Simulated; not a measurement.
**Bands of GdS**

```
Gd S
1.0
     0.00000    2.79560    2.79560
     2.79560    0.00000    2.79560
     2.79560    2.79560    0.00000
Gd S
1 1
Direct
  0.00000 0.00000 0.00000
  0.50000 0.50000 0.50000
```

Atoms are numbered in the order listed.

The conventional cell has a = 5.591 Å, b = 5.591 Å, c = 5.591 Å, α = 90.00°, β = 90.00°, γ = 90.00°. Gd (atom 1) has 6 S at 2.80 Å as nearest neighbours. S (atom 2) is surrounded by 6 Gd at 2.80 Å.

Structure from Materials Project entry mp-510402 (possibly hypothetical), not relaxed further.

Where the f shell is localised, expect the real compound to differ from this run without U.

Other magnetic orders may lie lower; this is the state that the run reached.

No spin–orbit coupling, which matters for the heavy atoms here.

Computed with DFT, PBEsol, all-electron LAPW, scalar-relativistic.

Settings: a Γ-centred 10×10×10 k mesh, Fermi–Dirac smearing of 0.05 eV, basis error target 0.25 meV/atom, spin-polarised from start moments Gd1 7 μB, ending with a cell moment of 6.75 μB.

Points in fractions of the reciprocal vectors of this cell: Γ (0, 0, 0), X (0.5, 0, 0.5), U (0.625, 0.25, 0.625), K (0.375, 0.375, 0.75), L (0.5, 0.5, 0.5), W (0.5, 0.25, 0.75). The path joins them by straight lines in the order Γ–X–U–K–Γ–L–W–X; legs that retrace an earlier one aren't tabulated. Energies are in eV from the Fermi level.

(1) Metal or insulator at this level of theory?

(2) Tabulate bands 19 to 24 of the spin-down channel, counted from the lowest band of the run, along the path.

Answers

(1) No gap opens: metallic or semimetallic.

(2) 
```tsv
k (1/Å)	point	band 19	band 20	band 21	band 22	band 23	band 24
0.00	Γ	-3.37	-3.37	0.32	0.45	0.45	0.45
0.28		-3.52	-3.52	-0.22	0.47	0.47	0.57
0.56		-3.71	-3.71	-1.02	0.50	0.50	0.52
0.84		-3.75	-3.75	-1.63	0.48	0.52	0.54
1.12	X	-3.73	-3.73	-1.85	0.49	0.51	0.56
1.22		-3.88	-3.78	-1.72	0.49	0.51	0.56
1.32		-4.22	-3.92	-1.39	0.48	0.50	0.55
1.42		-4.65	-4.12	-0.95	0.46	0.49	0.54
1.52	U	-4.63	-4.33	-0.47	0.43	0.48	0.54
1.69		-4.61	-4.45	-0.13	0.36	0.50	0.54
1.87		-4.57	-4.54	0.17	0.21	0.51	0.53
2.04		-4.61	-4.45	-0.13	0.36	0.50	0.54
2.21	K	-4.63	-4.33	-0.47	0.43	0.48	0.54
2.51		-4.76	-4.45	0.26	0.33	0.44	0.54
2.81		-4.61	-4.06	0.01	0.41	0.44	0.57
3.10		-3.90	-3.58	-0.01	0.41	0.46	0.58
3.40	Γ	-3.37	-3.37	0.32	0.45	0.45	0.45
3.64		-3.68	-3.68	0.06	0.43	0.43	0.57
3.89		-4.27	-4.27	-0.01	0.42	0.42	0.60
4.13		-4.74	-4.74	0.12	0.42	0.42	0.57
4.37	L	-4.90	-4.90	0.20	0.42	0.42	0.56
4.57		-4.84	-4.84	0.21	0.40	0.43	0.55
4.77		-4.70	-4.68	0.20	0.32	0.47	0.53
4.97		-4.57	-4.54	0.17	0.21	0.51	0.53
5.17	W	-4.52	-4.52	0.16	0.16	0.53	0.53
5.31		-4.61	-4.35	-0.30	0.36	0.52	0.54
5.45		-4.48	-4.12	-0.98	0.44	0.51	0.55
5.59		-3.97	-3.87	-1.59	0.48	0.51	0.56
5.73	X	-3.73	-3.73	-1.85	0.49	0.51	0.56
```

Run time: the run behind this (2 atoms in its input) took 71 s of wall time on one thread (processor not recorded). The program was a development build.
